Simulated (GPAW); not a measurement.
Runs of GPAW 26.7.0 on SnSe2. The structure is trigonal, space group P-3m1 (No. 164). Conventional cell: a = 3.811 Å, b = 3.811 Å, c = 6.136 Å, α = 90.00°, β = 90.00°, γ = 120.00°. Around Sn (site symmetry -3m) lie 6 Se at 2.68 Å. Se (site symmetry 3m) has 3 Sn at 2.68 Å as nearest neighbours. 

| task | level | potentials or basis | spin | cell | optimizer | fmax | max steps | eigensolver | band path | gap on the mesh (eV) | pressure (GPa) | relaxed volume (Å³/atom) | largest force (eV/Å) |
| --- | --- | --- | --- | --- | --- | --- | --- | --- | --- | --- | --- | --- | --- |
| relaxation of cell and atoms | RPBE+D3 | the program's PAW data sets (release 1.2.1) made for this functional, pw | off | relaxed | BFGS | 0.02 eV/Å | 100 | - | - | 0.77 | 0.0 | 27.29 | 0.01 |
| relaxation of cell and atoms | r2SCAN | GPAW PAW data sets (gpaw-data 1.2.1), pw | off | relaxed | LBFGS | 0.05 eV/Å | 40 | - | - | 1.05 | 0.1 | 27.83 | 0.01 |
| relaxation of cell and atoms | BLYP+D4 | PAW data sets generated in the run's folder for this functional, pw | off | relaxed | LBFGS | 0.02 eV/Å | 60 | davidson | - | (b) | 0.0 | 25.98 | 0.01 |
| band structure | AM05 | PAW data sets generated in the run's folder for this functional, pw | SOC, no magnetisation | as given | - | - | - | - | GMKGALHA,LM,KH | (a) | 2.6 | - | 0.45 |
| band structure | PBE | JTH PAW 2.0, PBE, pw | off | as given | - | - | - | - | GMKGALHA,LM,KH | 0.78 | 6.6 | - | 0.74 |

Alike in all rows: k mesh 6 × 6 × 3; cutoff (eV) 600; smearing fermi-dirac 0.05 eV.

Task: Estimate the missing entries.

Result: (a) 0.69; (b) 0.42.

Caveats: spin-orbit coupling is left out, which moves the levels of the heavy elements (some runs); the real-space grid changes only in steps as the cell moves (some runs); an odd mesh through Γ misses points on the zone boundary, where band edges often lie (some runs); this functional lacks dispersion, which binds the layers, so the pressure and a relaxed spacing across them are unreliable (some runs); the PAW data sets were made with another functional, which shifts forces and pressure a little (some runs); spin-orbit coupling was added after a scalar SCF, so levels and gaps hold it while energy, forces, pressure and moments don't (some runs); this program's spin-orbit splittings come out too wide for heavy elements (some runs).

A k mesh can miss the band edges, and rows without SOC leave out spin-orbit coupling on Se, Sn.

Wall time of the runs with 3 atoms in the input: AM05 band structure, 85 s; PBE band structure, 1.7 min; RPBE+D3 cell relaxation, 3.3 min; BLYP+D4 cell relaxation, 6.3 min; r2SCAN cell relaxation, 25 min. They ran on one thread of Arm Neoverse V1 or Arm Neoverse V2. This isn't a like-for-like benchmark. The hosts were shared with other jobs, which can slow a run.
